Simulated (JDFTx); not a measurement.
Crystal: Li2S.

```
S Li
1.0
     0.00000    2.84450    2.84450
     2.84450    0.00000    2.84450
     2.84450    2.84450    0.00000
S Li
1 2
Cartesian
  0.0000 0.0000 0.0000
  4.2668 4.2668 4.2668
  1.4223 1.4223 1.4223
```

* Program: JDFTx 1.7.0 (patched build)
* Task: single point
* Functional: PBE
* Potentials or basis: PseudoDojo-SR-PBE-0.5-standard
* Cutoff: 1007 eV
* Density cutoff: 8055 eV
* k mesh: 8 × 8 × 8
* Occupations: fermi-dirac, width 0.05 eV
* Spin: no spin polarisation

On this cell: pressure 0.4 GPa; largest force zero by symmetry; band gap on the k mesh 3.39 eV, indirect (least direct gap 4.29 eV).

The same run follows on a disturbed copy (atoms moved at random, drawn with an rms of 0.05 Å):

```
S Li
1.0
     0.00000    2.84450    2.84450
     2.84450    0.00000    2.84450
     2.84450    2.84450    0.00000
S Li
1 2
Cartesian
  0.0333 0.0456 -0.0106
  4.2608 4.2286 4.2270
  1.4309 1.4031 1.4414
```

What does the disturbed cell give?

The energy moves by +5.0 meV/atom; pressure 0.5 GPa; largest force 0.284 eV/Å; band gap on the k mesh 3.34 eV, indirect (least direct gap 4.24 eV).

Forces on the atoms (eV/Å):
```
S   -0.093 -0.268  0.012
Li   0.072  0.167  0.086
Li   0.022  0.101 -0.098
```

Stress tensor (GPa, compression positive):
```
 0.51 -0.13 -0.08
-0.13  0.43 -0.06
-0.08 -0.06  0.56
```

A k mesh can miss the band edges.

Run times: of two timed runs behind this (PBE single point; inputs of 3 atoms), the shorter took 66 s of wall time and the longer 9.6 min, on one thread of Arm Neoverse V2. Launch command: `jdftx -c 1 -i Li2S.in -o Li2S.out`. The hosts were shared, so the times are rough.
